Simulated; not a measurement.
A plane-wave DFT run (scalar-relativistic PAW potentials unless the input names others): input and command.

```yaml
crystal:
  lattice:
    - [0.0, 2.0909, 2.06045]
    - [2.0909, 0.0, 2.06045]
    - [2.0909, 2.0909, 0.0]
  atoms:
    - { symbol: Ti, position: [0.0, 0.0, 0.0] }
basis:
  ecutwfc: 500
kpoints:
  mp_grid: { grid: [20, 20, 20] }
hamiltonian:
  xc: r2scan
scf:
  occupations: { method: fermi_dirac, width: 0.3 }
  n_extra_bands: 0
  max_iter: 75
output:
  forces: true
  eigenvalues: true
  stress: true
```

```bash
dft run input.yaml --threads 1 --pin off --max-ram 2560MiB --backend cpu --events-out ev --progress --plain --runs-dir out
```

Task: What is wrong with this input?

Result: The program refuses it, because of too few bands (scf.n_extra_bands: not typed → 0). Also changed, but not at fault: scf.occupations: {"method": "gaussian", "width": 0.15} → {"method": "fermi_dirac", "width": 0.3}. With the sound run's settings it is accepted.

Abridged log:
```
Error: inconsistent input (scf.n_extra_bands, scf.occupations.method): n_bands = 6 leaves no empty band above the 6 bands per channel that the deck's 12 electrons occupy, and the occupations search for the Fermi level (a smearing at a finite width, or tetrahedra): a level found among occupied bands alone can fill a metal as an insulator; raise scf.n_extra_bands until at least 7 bands are solved (omitted, it auto-derives to 11) (see scf.n_extra_bands in the input reference)
```